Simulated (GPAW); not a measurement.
Runs of GPAW 26.7.0 on ZrS2. It takes space group P-3m1 (No. 164, trigonal). The conventional cell has a = 3.691 Å, b = 3.691 Å, c = 6.041 Å, α = 90.00°, β = 90.00°, γ = 120.00°. Zr (site symmetry -3m) is surrounded by 6 S at 2.57 Å. S (site symmetry 3m) is surrounded by 3 Zr at 2.57 Å. The cell is a database's computed one.

```tsv
cell	target pressure	gap on the mesh (eV)	pressure (GPa)
relaxed to 30 GPa	30 GPa	none	30.0
relaxed to 10 GPa	10 GPa	none	10.0
relaxed to 2 GPa	2 GPa	0.51	2.0
relaxed	-	(a)	0.0
relaxed to 20 GPa	20 GPa	none	20.0
relaxed to 5 GPa	5 GPa	0.22	5.0
```

Alike in all rows: task relaxation of cell and atoms; level PBEsol; potentials or basis PAW data sets generated in the run's folder for this functional, pw; no spin polarisation; k mesh 6 × 6 × 3; cutoff (eV) 600; smearing fermi-dirac 0.05 eV.

Fill in the values left out.

(a) 0.84.

Caveats: the real-space grid changes only in steps as the cell moves; this functional lacks dispersion, which binds the layers, so the pressure and a relaxed spacing across them are unreliable; an odd mesh through Γ misses points on the zone boundary, where band edges often lie (some runs).

A k mesh can miss the band edges, and the runs leave out spin-orbit coupling on Zr.

A gap of «none» marks a metal or a gap under the smearing width.

Run times: 6 timed runs behind this (PBEsol cell relaxation; inputs of 3 atoms) took 2.6 to 3.4 min of wall time each (median 2.8 min), on one thread of Arm Neoverse V1. The hosts were shared, so the times are rough.
